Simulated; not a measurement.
**Na₂Te: two-dimensional strain map**

These are results of DFT r2SCAN, scalar-relativistic, plane waves, PAW, not measurements. Settings: plane waves to 500 eV, k-mesh 6×6×6 (Γ-centred), Gaussian smearing 0.05 eV. No spin polarisation. Energies are free energies at this smearing, counted from the undisturbed cell; pressure is positive in compression.

Reference structure (as given, not relaxed at this level; it stands at -0.3 GPa, and it needn't be the usual structure):

```xyz
3
Lattice="0.0000 3.6570 3.6570 3.6570 0.0000 3.6570 3.6570 3.6570 0.0000" Properties=species:S:1:pos:R:3 pbc="T T T"
Na    1.8285    1.8285    1.8285
Na    5.4855    5.4855    5.4855
Te    0.0000    0.0000    0.0000
```

The cell is strained by p along both x and y and by q along z, fractional coordinates fixed. Points are written (p, q).

Energy above the undisturbed cell in meV/atom (a dash: not computed):

| p \ q | -0.080 | -0.040 | 0.000 | 0.040 | 0.080 |
| --- | --- | --- | --- | --- | --- |
| -0.080 | 137.9 | 91.5 | ? | 49.9 | 51.4 |
| -0.040 | 54.6 | 25.8 | 11.8 | ? | 22.2 |
| 0.000 | 19.4 | 3.5 | 0.0 | 7.8 | 25.7 |
| 0.040 | 21.8 | ? | 18.7 | 32.3 | 54.6 |
| 0.080 | 53.5 | ? | 61.1 | 78.4 | 103.4 |

Fill in the withheld energies.

(-0.080, 0.000): 62.8; (-0.040, 0.040): 11.0; (0.040, -0.040): 14.8; (0.080, -0.040): 52.5.

Cost: 23 of the runs behind this (r2SCAN single point; inputs of 3 atoms) took 4.2 to 9.9 s of wall time each (median 7.1 s), on one thread of Arm Neoverse V2. Launch command: `dft run input.yaml --threads 1 --pin off --max-ram 2560MiB --backend cpu --events-out ev --progress --plain --runs-dir out`. The hosts were shared, and the program was a development build.
